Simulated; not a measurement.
## Electron masses and the choice of a transistor channel

Plane-wave DFT, PBE, scalar-relativistic PAW potentials, cutoff 420 eV, no spin-orbit coupling; no spin polarisation. Relaxed crystals whose conduction band edge is a single valley at Γ; masses by central differences along the Cartesian axes of the standard setting.

| crystal | gap (eV) | gap kind | m_x | m_y | m_z (mₑ) |
| --- | --- | --- | --- | --- | --- |
| InGaO₃ (P6_3/mmc) | 1.34 | indirect | 0.19 | 0.19 | 0.16 |
| AlN (P6_3mc) | 4.03 | direct | 0.296 | 0.296 | 0.282 |
| CdS (P6_3mc) | 1.11 | direct | 0.128 | 0.128 | 0.119 |
| Ga₂Se₃ (Cc) | 1.04 | direct | 0.16 | 0.162 | 0.124 |
| Na₂Te (Fm-3m) | 2.03 | direct | 0.215 | 0.215 | 0.215 |
| TiO₂ (P4_2/mnm) | 1.86 | direct | 1.16 | 1.16 | 0.577 |

Take a film 5 nm thick, normal along z, current along x, at 300 K. Work out the injection velocity, the density-of-states capacitance and the confinement shift.

For a non-degenerate gas v_T = √(2k_BT/πm_x) = 5.38×10⁶ cm/s ÷ √(m_x/mₑ); one valley with both spins has C_Q = e²√(m_x m_y)/πħ² = 66.9 μF/cm² × √(m_x m_y)/mₑ; hard walls lift the first subband by ħ²π²/(2m_z t²) = 376 meV nm² ÷ (t² m_z/mₑ).
| crystal | v_T (10⁷ cm/s) | C_Q (μF/cm²) | shift (meV) |
| --- | --- | --- | --- |
| InGaO₃ (P6_3/mmc) | 1.23 | 12.7 | 94 |
| AlN (P6_3mc) | 0.99 | 19.8 | 53 |
| CdS (P6_3mc) | 1.50 | 8.6 | 126 |
| Ga₂Se₃ (Cc) | 1.34 | 10.8 | 121 |
| Na₂Te (Fm-3m) | 1.16 | 14.4 | 70 |
| TiO₂ (P4_2/mnm) | 0.50 | 77.6 | 26 |

With a gate oxide of 1 nm equivalent thickness (3.45 μF/cm²), which gives the most current per gate overdrive in the ballistic limit?

The gate capacitance is the series value C_G = 1/(1/C_ox + 1/C_Q), and the current goes as C_G v_T: CdS (P6_3mc) 1.00, Ga₂Se₃ (Cc) 0.95, InGaO₃ (P6_3/mmc) 0.91, Na₂Te (Fm-3m) 0.87, AlN (P6_3mc) 0.79, TiO₂ (P4_2/mnm) 0.45 (relative). For an isotropic mass C_G v_T peaks where C_Q = C_ox, at about 0.05 mₑ. This measure doesn't part those within 10 % of the top value: CdS (P6_3mc), Ga₂Se₃ (Cc), InGaO₃ (P6_3/mmc). C_Q is the degenerate value and v_T the non-degenerate one; at high drain bias only forward-going states fill, which halves C_Q, while degeneracy raises the velocity, so values within about 10 % of each other aren't ranked. Scattering and the charge centroid are left out, and so are side valleys, which confinement lifts less and can make the lowest. Members with gaps over 3 eV here are hard to dope and contact. Compounds of alkali metals are ruled out in practice, since their ions drift in the gate field. In oxides whose conduction band is of d states, electrons tend to self-trap as polarons, and the band mass says little. Semilocal functionals give gaps too small and so, as a rule, masses too light.

Spin-orbit coupling, left out, matters for the members with heavy elements.

Cost: about 22 core-minutes for the runs cited, on Arm Neoverse V2, Intel Xeon Platinum 8488C (Sapphire Rapids) (shared hosts).